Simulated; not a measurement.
# NiCl2 (R-3m): majority and minority states

The geometry is a structure as deposited in COD (the entry's cell lengths or inner coordinates differ somewhat from later room-temperature determinations), held fixed and not relaxed.

Functional, mesh and filling: PBE, 11×11×11 k mesh, Fermi–Dirac smearing of 0.08 eV. LAPW is all-electron LAPW. Site moments are integrated in spheres about the atoms. DFT+U (Dudarev's form): U = 6.0 eV on Ni d.

The input and its command:

```yaml
crystal:
  lattice:
    - [1.7715, 1.0227760019, 5.7783333333]
    - [-1.7715, 1.0227760019, 5.7783333333]
    - [0.0, -2.0455520037, 5.7783333333]
  atoms:
    - { symbol: Ni, position: [0.0, 0.0, 0.0], spin: 1.5 }
    - { symbol: Cl, position: [0.25, 0.25, 0.25] }
    - { symbol: Cl, position: [0.75, 0.75, 0.75] }
magnetization:
  spin_polarized: true
kpoints:
  mp_grid: { grid: [11, 11, 11] }
scf:
  occupations: { method: fermi_dirac, width: 0.08 }
hamiltonian:
  xc: pbe
  pseudopotentials: { kind: all_electron, lapw: { basis_error: 0.001 } }
  hubbard: { sites: [{ species: Ni, l: d, u_eff: 6 }] }
output:
  forces: true
  stress: true
  eigenvalues: true
  hubbard: { sites: [{ species: Ni, l: d }] }
  populations: true
  dos: { projected: true, de: 0.1, e_range: [-10, 8] }
```

Command: `dft run input.yaml --threads 2 --pin off --max-ram 6144MiB --backend cpu --events-out ev --progress --plain --runs-dir out`

Q: Give the density of states by spin, smoothed by a Gaussian of 0.15 eV.

A: 
| E − E_F (eV) | majority (states/eV/cell) | minority (states/eV/cell) |
| --- | --- | --- |
| -7.00 | 0.59 | 0.00 |
| -6.70 | 3.03 | 0.00 |
| -6.40 | 4.99 | 0.21 |
| -6.10 | 1.41 | 1.59 |
| -5.80 | 0.02 | 2.68 |
| -5.50 | 0.00 | 4.32 |
| -5.20 | 0.07 | 1.19 |
| -4.90 | 1.25 | 0.11 |
| -4.60 | 2.04 | 1.32 |
| -4.30 | 1.10 | 2.25 |
| -4.00 | 0.84 | 1.40 |
| -3.70 | 0.82 | 0.92 |
| -3.40 | 1.41 | 1.38 |
| -3.10 | 1.83 | 2.23 |
| -2.80 | 1.76 | 3.53 |
| -2.50 | 1.38 | 3.52 |
| -2.20 | 2.16 | 2.02 |
| -1.90 | 2.50 | 1.09 |
| -1.60 | 2.41 | 0.24 |
| -1.30 | 0.45 | 0.01 |
| -1.00 | 0.00 | 0.00 |
| -0.70 | 0.00 | 0.00 |
| -0.40 | 0.00 | 0.00 |
| -0.10 | 0.00 | 0.00 |
| 0.20 | 0.00 | 0.00 |
| 0.50 | 0.00 | 0.00 |
| 0.80 | 0.00 | 0.00 |
| 1.10 | 0.00 | 0.03 |
| 1.40 | 0.00 | 1.57 |
| 1.70 | 0.00 | 4.38 |
| 2.00 | 0.00 | 0.69 |
| 2.30 | 0.00 | 0.00 |
| 2.60 | 0.00 | 0.00 |
| 2.90 | 0.00 | 0.00 |
| 3.20 | 0.00 | 0.00 |
| 3.50 | 0.03 | 0.00 |
| 3.80 | 0.16 | 0.03 |
| 4.10 | 0.42 | 0.15 |
| 4.40 | 1.00 | 0.39 |
Site moments (μB): Ni1 1.73, Cl2 0.11, Cl3 0.11. Cell moment 2.00 μB.

Löwdin populations of d and f shells (filled inner shells left out):

| shell | up | down |
| --- | --- | --- |
| Ni1 3d | 4.99 | 3.29 |

Further occupied bands lie below the window, the nearest with its top at -7.4 eV.

These are results for the start and cell typed. The real compound can order otherwise, in a larger cell, or not at all, since semilocal functionals at zero temperature often overstate magnetism.

The run behind this (3 atoms in its input) took 2.6 min of wall time on 2 threads of Intel Xeon Gold 6455B (Sapphire Rapids), with a peak memory of 3.9 GiB. The host was shared with other jobs. The program was a development build.
